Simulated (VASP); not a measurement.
**InAgSe2 under changes of volume**

One of the cells (27.592 Å³/atom); the others are scaled copies at fixed shape and fractional positions:

```
CELL_PARAMETERS angstrom
-3.06517 3.06517 5.87364
3.06517 -3.06517 5.87364
3.06517 3.06517 -5.87364
ATOMIC_POSITIONS crystal
In 0.25000 0.75000 0.50000
In 0.50000 0.50000 0.00000
Ag 0.75000 0.25000 0.50000
Ag 0.00000 0.00000 0.00000
Se 0.12500 0.62500 0.00000
Se 0.87500 0.87500 0.50000
Se 0.62500 0.12500 0.00000
Se 0.37500 0.37500 0.50000
```

| Quantity | Value |
| --- | --- |
| Program | VASP 6.6.1 |
| Functional | PBE |
| Potentials or basis | VASP PAW PBE potentials, release 64 (In_d, Ag, Se) |
| Cutoff | 520 eV |
| k mesh | 6 × 6 × 6 |
| Occupations | fermi-dirac, width 0.05 eV |
| Spin | no spin polarisation |

```csv
volume (Å³/atom),energy over the lowest point (meV/atom),pressure (GPa),largest force (eV/Å)
25.428,?,?,?
25.969,52.69,6.4,0.026
26.510,33.51,4.9,0.014
27.592,9.04,2.4,0.087
28.133,2.80,1.3,0.121
28.674,0.00,0.3,0.152
```

What does the run at 25.428 Å³/atom give?

Energy over the lowest point 77.22 meV/atom; pressure 8.1 GPa; largest force 0.068 eV/Å.

Worked out: A Birch-Murnaghan fit of order 3 (a polynomial in V^(-2/3)) to the other rows has its minimum at 28.89 Å³/atom, just outside them, with B0 = V·E''(V) = 47 GPa and B' = 4.9 at fixed shape and positions, which overstates the stiffness. It gives 77.24 meV/atom at 25.428 Å³/atom, against the run's 77.22, and -dE/dV = 8.1 GPa, against 8.1.

Energies are extrapolated to zero smearing.

Caveats: the cell's inner coordinates are idealised or old, which leaves forces on the atoms.

Run times: 6 timed runs behind this (PBE equation of state; inputs of 8 atoms) needed 4.9 to 5.5 min of wall time each (median 5.4 min), on one MPI rank of AMD EPYC 9R14 (Zen 4). Launch command: `mpirun -np 1 vasp_std > vasp.out`. The hosts were shared with other jobs, which can slow a run.
